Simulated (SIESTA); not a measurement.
AlGaP2 under changes of volume

One of the cells (20.787 Å³/atom); the others are scaled copies at fixed shape and fractional positions:

```xyz
4
Lattice="3.8911 0.0000 0.0000 0.0000 3.8911 0.0000 0.0000 0.0000 5.4917" Properties=species:S:1:pos:R:3 pbc="T T T"
Ga    0.0000    0.0000    0.0000
P     1.9455    0.0000    4.1167
P     0.0000    1.9455    1.3751
Al    1.9455    1.9455    2.7459
```

The cell comes from a database or a generator and needn't be the stable form of this composition.

```yaml
Program: SIESTA 5.4.2
Functional: PBE
Potentials_or_basis: PseudoDojo 0.4 standard (PBE files)
Basis: DZP (energy shift 0.003 Ry; two zetas on semicore shells)
Grid_cutoff: 800 Ry
Energy_shift: 0.003 Ry
k_mesh: 7 × 7 × 5
Occupations: fermi-dirac, width 0.05 eV
Spin: no spin polarisation
```

```csv
volume (Å³/atom),energy over the lowest point (meV/atom),pressure (GPa),gap on the mesh (eV),largest force (eV/Å)
19.157,49.34,9.2,1.52,0.038
19.564,29.10,6.8,1.56,0.044
19.972,?,?,?,?
20.787,0.54,1.0,1.65,0.065
21.195,0.00,-0.5,1.68,0.073
21.602,3.24,-2.0,1.70,0.079
```

Q: What does the run at 19.972 Å³/atom give?

A: Energy over the lowest point 14.61 meV/atom; pressure 4.7 GPa; gap on the mesh 1.59 eV; largest force 0.049 eV/Å.

Worked out: A Birch-Murnaghan fit of order 3 (a polynomial in V^(-2/3)) to the other rows has its minimum at 21.04 Å³/atom with B0 = V·E''(V) = 79 GPa and B' = 4.5 at fixed shape and positions, which overstates the stiffness. It gives 14.57 meV/atom at 19.972 Å³/atom, against the run's 14.61, and -dE/dV = 4.7 GPa, against 4.7. A straight line through the other rows of the gap, of slope 1.5 eV per unit of ln V, gives 1.59 eV, against the run's 1.59.

Energies are extrapolated to zero smearing.

Caveats: an odd mesh through Γ misses points on the zone boundary, where band edges often lie; the basis of atomic orbitals isn't converged, which shifts pressures, moduli and gaps. Spin-orbit coupling on Ga is left out.

Cost: 6 timed runs behind this (PBE single point; inputs of 4 atoms) needed 2.3 to 2.7 min of wall time each (median 2.5 min), on one thread of Intel Xeon Platinum 8488C (Sapphire Rapids). Launch command of the longest: `siesta < AlGaP2.fdf > AlGaP2.out 2>&1`. The hosts were shared, so the times are rough.
